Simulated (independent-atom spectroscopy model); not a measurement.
Simulated without chemical shifts from Dirac-Slater cross sections, dipole angular factors and TPP-2M paths; analyser transmission is flat. The TPP-2M gap parameter is set to 0, which shortens the paths if the solid is an insulator. Listed are full shells bound by more than 14 eV, with kinetic energy above 150 eV and area above 1 % of the strongest (a doublet is listed only if both partners pass the cuts on binding and kinetic energy, and then whole if its stronger partner passes 1 %); Auger lines and the 2s levels of N, O and F are left out, and shallow levels are bands in real solids. Conditions: photon energy 1486.7 eV, 90° between source and analyser; density 6.72 g/cm³.

**Question.** Every element of the compound shows at least one peak. Which elements are present, and in what ratio?

| binding energy (eV) | relative intensity |
| --- | --- |
| 42.2 | 11.4 |
| 73.5 | 12.2 |
| 74.1 | 6.3 |
| 94.6 | 4.9 |
| 117.8 | 100.0 |
| 122.2 | 78.4 |
| 136.0 | 5.2 |
| 162.5 | 19.1 |
| 163.6 | 9.7 |
| 230.9 | 28.0 |
| 385.0 | 95.9 |
| 405.7 | 62.9 |
| 574.1 | 52.5 |
| 583.8 | 26.9 |
| 609.5 | 41.2 |
| 696.0 | 27.3 |
| 720.5 | 12.8 |
| 846.2 | 11.4 |

In this model the signal per atom, relative to the largest, is 0.525 for the peak at 574.1, 1.00 for the peak at 117.8, 0.140 for the peak at 230.9.

**Answer.** TlCrS₂. Assignments: 42.2 Cr 3p, 73.5 Tl 5p3/2, 74.1 Cr 3s, 94.6 Tl 5p1/2, 117.8 Tl 4f7/2, 122.2 Tl 4f5/2, 136.0 Tl 5s, 162.5 S 2p3/2, 163.6 S 2p1/2, 230.9 S 2s, 385.0 Tl 4d5/2, 405.7 Tl 4d3/2, 574.1 Cr 2p3/2, 583.8 Cr 2p1/2, 609.5 Tl 4p3/2, 696.0 Cr 2s, 720.5 Tl 4p1/2, 846.2 Tl 4s. Intensity over signal per atom gives Cr 52.5/0.525 ≈ 100, Tl 100.0/1.00 ≈ 100, S 28.0/0.140 ≈ 200, in the ratio 1 : 1 : 2.
